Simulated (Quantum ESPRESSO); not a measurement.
# ZrSeS (P3m1) in Quantum ESPRESSO: equation of state, part 2 of 2

Quantum ESPRESSO 7.5.

### 4 Single point, PBEsol, 24.80 Å³/atom

The input, pw.in:

```
&CONTROL
  calculation = 'scf'
  prefix = 'pwscf'
  outdir = './tmp'
  pseudo_dir = './pseudo'
  tprnfor = .true.
  tstress = .true.
  disk_io = 'nowf'
/
&SYSTEM
  ibrav = 0
  nat = 3
  ntyp = 3
  ecutwfc = 45
  ecutrho = 360
  nbnd = 19
  occupations = 'smearing'
  smearing = 'fd'
  degauss = 0.00367493
/
&ELECTRONS
  conv_thr = 6d-10
  electron_maxstep = 120
  mixing_beta = 0.5
/
ATOMIC_SPECIES
Zr    91.2240 zr_pbesol_v1.uspp.F.UPF
Se    78.9710 se_pbesol_v1.uspp.F.UPF
S     32.0600 s_pbesol_v1.4.uspp.F.UPF
CELL_PARAMETERS angstrom
   3.7248551304    0.0000000000    0.0000000000
  -1.8624275651    3.2258191683    0.0000000000
   0.0000000000    0.0000000000    6.1929751978
ATOMIC_POSITIONS crystal
Zr     0.0000000000    0.0000000000    0.0125095500
Se     0.6666666667    0.3333333333    0.7533784300
S      0.3333333333    0.6666666667    0.2341120300
K_POINTS automatic
8 8 5 0 0 0
```

The run is started by

```console
OMP_NUM_THREADS=1 mpirun -n 2 pw.x -nk 2 -in pw.in > pw.out
```

Results (log left out):

| Quantity | Value |
| --- | --- |
| Free energy | -2268.9813 eV |
| Pressure | -0.9 GPa |
| Largest force | 0.140 eV/Å |
| Band gap on the k mesh | 0.62 eV, indirect (least direct gap 1.21 eV) |

Caveat: an odd mesh through Γ misses points on the zone boundary, where band edges often lie; this functional lacks dispersion, which binds the layers, so the pressure and a relaxed spacing across them are unreliable.

### 5 Single point, PBEsol, 25.31 Å³/atom

Changes to pw.in since step 4:

```diff
@@ -30,5 +30,5 @@
 CELL_PARAMETERS angstrom
-   3.7248551304    0.0000000000    0.0000000000
-  -1.8624275651    3.2258191683    0.0000000000
-   0.0000000000    0.0000000000    6.1929751978
+   3.7500238339    0.0000000000    0.0000000000
+  -1.8750119169    3.2476159049    0.0000000000
+   0.0000000000    0.0000000000    6.2348208942
 ATOMIC_POSITIONS crystal
```

The run is started by

```console
OMP_NUM_THREADS=1 mpirun -n 2 pw.x -nk 2 -in pw.in > pw.out
```

Results (log left out):

```
Free energy            : -2268.9652 eV
Pressure               : -2.5 GPa
Largest force          : 0.184 eV/Å
Band gap on the k mesh : 0.65 eV, indirect (least direct gap 1.22 eV)
```

Caveat: an odd mesh through Γ misses points on the zone boundary, where band edges often lie; this functional lacks dispersion, which binds the layers, so the pressure and a relaxed spacing across them are unreliable.

### 6 Single point, PBEsol, 25.82 Å³/atom

Changes to pw.in since step 5:

```diff
@@ -30,5 +30,5 @@
 CELL_PARAMETERS angstrom
-   3.7500238339    0.0000000000    0.0000000000
-  -1.8750119169    3.2476159049    0.0000000000
-   0.0000000000    0.0000000000    6.2348208942
+   3.7748591526    0.0000000000    0.0000000000
+  -1.8874295762    3.2691239218    0.0000000000
+   0.0000000000    0.0000000000    6.2761123021
 ATOMIC_POSITIONS crystal
```

Potentials or basis: GBRV 1.5 PBEsol.

The run is started by

```console
OMP_NUM_THREADS=1 mpirun -n 2 pw.x -nk 2 -in pw.in > pw.out
```

The run converged. Its results:

```
Free energy            : -2268.9347 eV
Pressure               : -3.9 GPa
Largest force          : 0.388 eV/Å
Band gap on the k mesh : 0.67 eV, indirect (least direct gap 1.22 eV)
```

Caveat: an odd mesh through Γ misses points on the zone boundary, where band edges often lie; this functional lacks dispersion, which binds the layers, so the pressure and a relaxed spacing across them are unreliable.

### 7 Single point, PBEsol, 26.32 Å³/atom

Changes to pw.in since step 6:

```diff
@@ -30,5 +30,5 @@
 CELL_PARAMETERS angstrom
-   3.7748591526    0.0000000000    0.0000000000
-  -1.8874295762    3.2691239218    0.0000000000
-   0.0000000000    0.0000000000    6.2761123021
+   3.7993719119    0.0000000000    0.0000000000
+  -1.8996859559    3.2903525940    0.0000000000
+   0.0000000000    0.0000000000    6.3168674201
 ATOMIC_POSITIONS crystal
```

The run is started by

```console
OMP_NUM_THREADS=1 mpirun -n 2 pw.x -nk 2 -in pw.in > pw.out
```

Results (log left out):

```
Free energy            : -2268.8912 eV
Pressure               : -5.2 GPa
Largest force          : 0.578 eV/Å
Band gap on the k mesh : 0.69 eV, indirect (least direct gap 1.23 eV)
```

Caveat: an odd mesh through Γ misses points on the zone boundary, where band edges often lie; this functional lacks dispersion, which binds the layers, so the pressure and a relaxed spacing across them are unreliable.

### 8 Single point, PBEsol, 26.83 Å³/atom

Changes to pw.in since step 7:

```diff
@@ -30,5 +30,5 @@
 CELL_PARAMETERS angstrom
-   3.7993719119    0.0000000000    0.0000000000
-  -1.8996859559    3.2903525940    0.0000000000
-   0.0000000000    0.0000000000    6.3168674201
+   3.8235723854    0.0000000000    0.0000000000
+  -1.9117861927    3.3113108189    0.0000000000
+   0.0000000000    0.0000000000    6.3571033292
 ATOMIC_POSITIONS crystal
```

Potentials or basis: GBRV 1.5 PBEsol.

The run is started by

```console
OMP_NUM_THREADS=1 mpirun -n 2 pw.x -nk 2 -in pw.in > pw.out
```

pw.out:

```text
This program is part of the open-source Quantum ESPRESSO suite
     for quantum simulation of materials; please cite
[... 6 lines left out ...]
     using ibrav=0 with symmetry is DISCOURAGED, use correct ibrav instead

     K-points division:     npool     =       2
     Subspace diagonalization in iterative solution of the eigenvalue problem:
     a serial algorithm will be used

     G-vector sticks info
     --------------------
     sticks:   dense  smooth     PW     G-vecs:    dense   smooth      PW
     Sum        1285     649    199                62689    22119    3549

     Using Slab Decomposition

     bravais-lattice index     =            0
     lattice parameter (alat)  =       7.2255  a.u.
     unit-cell volume          =     543.1567 (a.u.)^3
     number of atoms/cell      =            3
     number of atomic types    =            3
     number of electrons       =        24.00
     number of Kohn-Sham states=           19
     kinetic-energy cutoff     =      45.0000  Ry
     charge density cutoff     =     360.0000  Ry
     scf convergence threshold =      6.0E-10
     mixing beta               =       0.5000
     number of iterations used =            8  plain     mixing
     Exchange-correlation= SLA  PW   PSX  PSC
                           (   1   4  10   8   0   0   0)

     celldm(1)=   7.225505  celldm(2)=   0.000000  celldm(3)=   0.000000
     celldm(4)=   0.000000  celldm(5)=   0.000000  celldm(6)=   0.000000

     crystal axes: (cart. coord. in units of alat)
[... 113 lines left out ...]

     starting charge      23.9979, renormalised to      24.0000

     negative rho (up, down):  6.202E-02 0.000E+00
     Starting wfcs are   21 randomized atomic wfcs

     Self-consistent Calculation

     iteration #  1     ecut=    45.00 Ry     beta= 0.50
     Davidson diagonalization with overlap
     ethr =  1.00E-02,  avg # of iterations =  4.1

     Threshold (ethr) on eigenvalues was too large:
     Diagonalizing with lowered threshold

     Davidson diagonalization with overlap
     ethr =  7.31E-04,  avg # of iterations =  1.2

     negative rho (up, down):  6.296E-02 0.000E+00
[... 76 lines left out ...]
     iteration # 10     ecut=    45.00 Ry     beta= 0.50
     Davidson diagonalization with overlap
     ethr =  5.97E-11,  avg # of iterations =  3.4

     negative rho (up, down):  6.411E-02 0.000E+00

     End of self-consistent calculation

          k = 0.0000 0.0000 0.0000 (  2779 PWs)   bands (ev):

   -43.4872 -21.5200 -21.4199 -21.4199  -6.7562  -5.6549   1.7014   3.1843
     3.1843   5.6959   5.8749   5.8749   7.1049   7.1049   7.7469  10.2662
    10.2662  10.4308  11.2111
[... 231 lines left out ...]
   -43.4768 -21.5701 -21.4844 -21.4693  -5.8830  -5.6271   1.8225   2.6593
     3.3543   3.7361   4.3517   4.6550   7.0432   8.3636   8.6337  10.1937
    11.0808  11.9161  12.7683

     the Fermi energy is     6.2117 ev

!    total energy              =    -166.75637765 Ry
     estimated scf accuracy    <          3.9E-10 Ry
     smearing contrib. (-TS)   =      -0.00000255 Ry
     internal energy E=F+TS    =    -166.75637510 Ry

     The total energy is F=E-TS. E is the sum of the following terms:
     one-electron contribution =     -58.06280722 Ry
     hartree contribution      =      36.06650369 Ry
     xc contribution           =     -55.28399290 Ry
     ewald contribution        =     -89.47607867 Ry

     convergence has been achieved in  10 iterations

     negative rho (up, down):  6.411E-02 0.000E+00

     Forces acting on atoms (cartesian axes, Ry/au):

     atom    1 type  1   force =     0.00000000    0.00000000    0.00297643
     atom    2 type  2   force =     0.00000000    0.00000000    0.02635319
     atom    3 type  3   force =     0.00000000   -0.00000000   -0.02932963

     Total force =     0.039542     Total SCF correction =     0.000028

     Computing stress (Cartesian axis) and pressure

     negative rho (up, down):  6.411E-02 0.000E+00
          total   stress  (Ry/bohr**3)                   (kbar)     P=      -63.94
  -0.00048549   0.00000000   0.00000000          -71.42        0.00        0.00
   0.00000000  -0.00048549   0.00000000            0.00      -71.42        0.00
   0.00000000   0.00000000  -0.00033301            0.00        0.00      -48.99

=------------------------------------------------------------------------------=
   JOB DONE.
=------------------------------------------------------------------------------=
```

What came out:

* Free energy: -2268.8361 eV
* Pressure: -6.4 GPa
* Largest force: 0.754 eV/Å
* Band gap on the k mesh: 0.71 eV, indirect (least direct gap 1.23 eV)

Caveat: an odd mesh through Γ misses points on the zone boundary, where band edges often lie; this functional lacks dispersion, which binds the layers, so the pressure and a relaxed spacing across them are unreliable.

### 9 Equation of state, PBEsol

Potentials or basis: GBRV 1.5 PBEsol.

This step only gathers the single runs of the series.

What came out:

* Equilibrium volume: 24.55 Å³/atom
* Bulk modulus at fixed shape and positions: 86 GPa
* Pressure derivative of the bulk modulus: 4.1

Energy against volume, from the lowest point:
```csv
volume (Å³/atom),energy (meV/atom)
23.792,5.89
24.298,0.00
24.804,0.03
25.311,5.39
25.817,15.55
26.323,30.04
26.829,48.41
```

Caveat: the cell was scaled at fixed shape and fractional positions, which overstates the stiffness of a crystal with free parameters, most of all of layers and chains; this functional lacks dispersion, which binds the layers, so the pressure and a relaxed spacing across them are unreliable.
